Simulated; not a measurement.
Input file:

```yaml
crystal:
  lattice:
    - [0.0, 2.9756621215, 2.9756621215]
    - [2.9756621215, 0.0, 2.9756621215]
    - [2.9756621215, 2.9756621215, 0.0]
  atoms:
    - { symbol: Al, position: [0.0, 0.0, 0.0] }
    - { symbol: Cu, position: [0.5, 0.5, 0.5] }
    - { symbol: Cu, position: [0.25, 0.25, 0.25] }
    - { symbol: Cu, position: [0.75, 0.75, 0.75] }
basis:
  ecutwfc: 420
kpoints:
  mp_grid: { grid: [12, 12, 12] }
hamiltonian:
  xc: pbe
scf:
  occupations: { method: gaussian, width: 0.1 }
output:
  forces: true
  stress: true
  eigenvalues: true
  populations: true
```

It can be run as
```bash
dft run input.yaml --threads 1 --pin off --backend cpu --events-out ev --progress --plain --runs-dir out  # memory cap (--max-ram) not shown
```

Theory: DFT PBE, scalar-relativistic, plane waves, PAW.

From the run's log, abridged (final results; tables in files aren't shown):

```
SCF 1 converged in 7 iterations: F = -20413.656980 eV  dr2 = 6.22e-8
SCF converged after 7 iterations
Free energy (F): -20413.656980 eV
Harris-Foulkes:  -20413.656980 eV  (|F-HF|=4.11e-8)
Internal energy: -20413.651886 eV  (E = F + TS)
E sigma→0 (E₀):  -20413.654433 eV
Entropy (-TS):   -0.005094 eV (-1.273 meV/atom)
Fermi energy:    13.748599 eV
--- Per-component energies (eV) ---
  E_band       = -1236.659424
  E_kinetic    = 920.799593
  E_local      = -14334.724555  (includes V_loc(G=0)·N_el)
  E_nonlocal   = 1179.037442
  E_hartree    = 6366.600966
  E_xc         = -307.782581
  E_vxc        = -374.843423  (∫ρ·V_xc dr)
  E_paw        = -5456.331277  (= ΣΔE_a)
  E_vpaw       = -1360.119926  (= ΣTr[D̂ρ^β])
  E_aug_tail   = 0.000724  (compensation charges beyond the density's cutoff)
  E_ewald      = -8781.252197
  E_smearing   = -0.005094  (= −TS)
--- Forces (eV/Å), atoms counted from 1 ---
  atom   1  Al     0.00000000     0.00000000     0.00000000
  atom   2  Cu     0.00000000     0.00000000     0.00000000
  atom   3  Cu     0.00000000     0.00000000     0.00000000
  atom   4  Cu     0.00000000     0.00000000     0.00000000
--- Stress (GPa, compression-positive) ---
       -5.821599       0.000000       0.000000
        0.000000      -5.821599       0.000000
        0.000000       0.000000      -5.821599
  P = ⅓ Tr σ = -5.8216 GPa (-58.216 kbar)
--- Band table (eV; the first three rows and the last of 72) ---
  k-point 0: bands = ["-99.2006", "-99.1992", "-98.8931", "-56.5717", "-56.5717", "-56.5717", "-56.5659", "-56.5659", "-56.5659", "-56.2633", "-56.2633", "-56.2633", "3.7872", "9.5190", "9.5190", "9.5621", "9.5621", "9.5621", "10.3271", "10.3271", "10.3271", "11.2079", "11.2079", "11.2079", "11.3468", "11.3468", "11.4721", "11.4721", "17.4018", "17.4018", "17.4018", "17.6024", "17.6024", "17.6024", "18.1386", "19.5990"]
  k-point 1: bands = ["-99.2006", "-99.1993", "-98.8931", "-56.5718", "-56.5717", "-56.5717", "-56.5660", "-56.5660", "-56.5658", "-56.2633", "-56.2632", "-56.2632", "3.8777", "9.4821", "9.4821", "9.5227", "9.6362", "9.6362", "10.3197", "10.3197", "10.3314", "11.1400", "11.1533", "11.1533", "11.3803", "11.3803", "11.4657", "11.4657", "15.9810", "16.9485", "16.9485", "17.7074", "18.1073", "18.1073", "18.9123", "19.9382"]
  k-point 2: bands = ["-99.2005", "-99.1994", "-98.8931", "-56.5718", "-56.5715", "-56.5715", "-56.5663", "-56.5663", "-56.5657", "-56.2634", "-56.2632", "-56.2632", "4.1471", "9.4044", "9.4692", "9.4692", "9.7537", "9.7537", "10.3006", "10.3006", "10.3031", "10.9713", "11.0446", "11.0446", "11.4157", "11.4157", "11.4603", "11.4603", "14.4830", "16.5368", "16.5368", "17.4632", "18.3480", "18.3480", "19.3322", "19.8767"]
  k-point 71: bands = ["-99.1999", "-99.1999", "-98.8933", "-56.5749", "-56.5728", "-56.5693", "-56.5693", "-56.5637", "-56.5637", "-56.2635", "-56.2635", "-56.2624", "7.5907", "8.4931", "8.4931", "8.9800", "10.1671", "10.2056", "10.2394", "10.2394", "10.4506", "10.4506", "10.8138", "10.9593", "11.4074", "11.4074", "11.5535", "11.5807", "11.7091", "11.8953", "11.8953", "19.0007", "19.0007", "19.0058", "19.0412", "24.4174"]
--- Löwdin populations: 4 sites ---
  site symbol q [e]
     0     Al      4.0658
     1     Cu     18.5499
     2     Cu     18.4844
     3     Cu     18.4844
  spilling = 0.006925 (of n_electrons = 60.000000)
```

Self-consistency was reached.

Run time: the PBE single point behind this (4 atoms in its input) took 5 s of wall time on one thread (processor not recorded). The program was a development build.
